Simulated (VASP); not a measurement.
# TiSe: equation of state with PBE

Crystal: TiSe.

```
Se Ti
1.0
     4.17836    0.00000    0.00000
     0.00000    4.17836    0.00000
     0.00000    0.00000    5.98442
Se Ti
2 2
Direct
  0.00000 0.50000 0.76056
  0.50000 0.00000 0.23944
  0.00000 0.00000 0.00000
  0.50000 0.50000 0.00000
```

The cell comes from a database or a generator and needn't be the stable form of this composition.

```yaml
Program: VASP 6.6.1
Task: equation of state
Functional: PBE
Potentials_or_basis: VASP PAW PBE potentials, release 64 (Se, Ti_sv)
Cutoff: 520 eV
k_mesh: 7 × 7 × 5
Occupations: fermi-dirac, width 0.05 eV
Spin: no spin polarisation
Further_INCAR_settings: ALGO = Normal; EDIFF = 1e-07; NBANDS = 26
```

```yaml
Equilibrium_volume: 26.11 Å³/atom
Bulk_modulus_at_fixed_shape_and_positions: 68 GPa
Pressure_derivative_of_the_bulk_modulus: 4.3
```

Energy against volume, from the lowest point:
```tsv
volume (Å³/atom)	energy (meV/atom)
24.553	22.01
25.075	9.38
25.598	2.23
26.120	0.00
26.642	2.20
27.165	8.37
27.687	18.12
```

All runs of the series together: 15 min on 1 thread of Intel(R) Xeon(R) Platinum 8375C CPU @ 2.90GHz (Ice Lake) (shared host).

Caveat: the cell was scaled at fixed shape and fractional positions, which overstates the stiffness of a crystal with free parameters, most of all of layers and chains; this functional lacks dispersion, which binds the layers, so the pressure and a relaxed spacing across them are unreliable.
